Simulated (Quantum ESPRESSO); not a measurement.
Set up this calculation in Quantum ESPRESSO 7.5, as the native input.

* Task: single point
* Functional: PBE
* Potentials or basis: SSSP 1.3 efficiency PBE
* Cutoff: 816 eV
* Density cutoff: 6531 eV
* k mesh: 7 × 7 × 7
* Occupations: fermi-dirac, width 0.05 eV
* Spin: no spin polarisation
* Mixing beta: 0.5
* Most SCF iterations: 120
* SCF threshold: 4e-10 Ry

The system is SnS.

```
Sn S
1.0
     0.00000    3.26514    3.26514
     3.26514    0.00000    3.26514
     3.26514    3.26514    0.00000
Sn S
1 1
Direct
  0.99298 0.00172 0.99972
  0.26190 0.24766 0.25069
```

The cell comes from a database or a generator and needn't be the stable form of this composition.

The cell isn't the ideal one: atoms moved at random, drawn with an rms of 0.05 Å.

The input as run:

pw.in

```
&CONTROL
  calculation = 'scf'
  prefix = 'pwscf'
  outdir = './tmp'
  pseudo_dir = './pseudo'
  tprnfor = .true.
  tstress = .true.
  disk_io = 'nowf'
/
&SYSTEM
  ibrav = 0
  nat = 2
  ntyp = 2
  ecutwfc = 60
  ecutrho = 480
  nbnd = 16
  occupations = 'smearing'
  smearing = 'fd'
  degauss = 0.00367493
/
&ELECTRONS
  conv_thr = 4d-10
  electron_maxstep = 120
  mixing_beta = 0.5
/
ATOMIC_SPECIES
Sn   118.7100 Sn_pbe_v1.uspp.F.UPF
S     32.0600 s_pbe_v1.4.uspp.F.UPF
CELL_PARAMETERS angstrom
   0.0000000000    3.2651420000    3.2651420000
   3.2651420000    0.0000000000    3.2651420000
   3.2651420000    3.2651420000    0.0000000000
ATOMIC_POSITIONS crystal
Sn    -0.0070200000    0.0017230000   -0.0002840000
S      0.2619000000    0.2476650000    0.2506870000
K_POINTS automatic
7 7 7 0 0 0
```

Potentials or basis: SSSP 1.3 efficiency PBE.

The run is started by

```bash
$ OMP_NUM_THREADS=1 pw.x -in pw.in > pw.out
```

It gave:

The pressure is 0.0 GPa, the largest force is 0.168 eV/Å and the band gap on the k mesh is 0.34 eV, indirect (least direct gap 0.80 eV).

Caveat: spin-orbit coupling is left out, which moves the levels of the heavy elements; an odd mesh through Γ misses points on the zone boundary, where band edges often lie.

It took 3.8 min on 1 thread of Arm Neoverse V1 (shared host), peak memory 0.47 GiB.
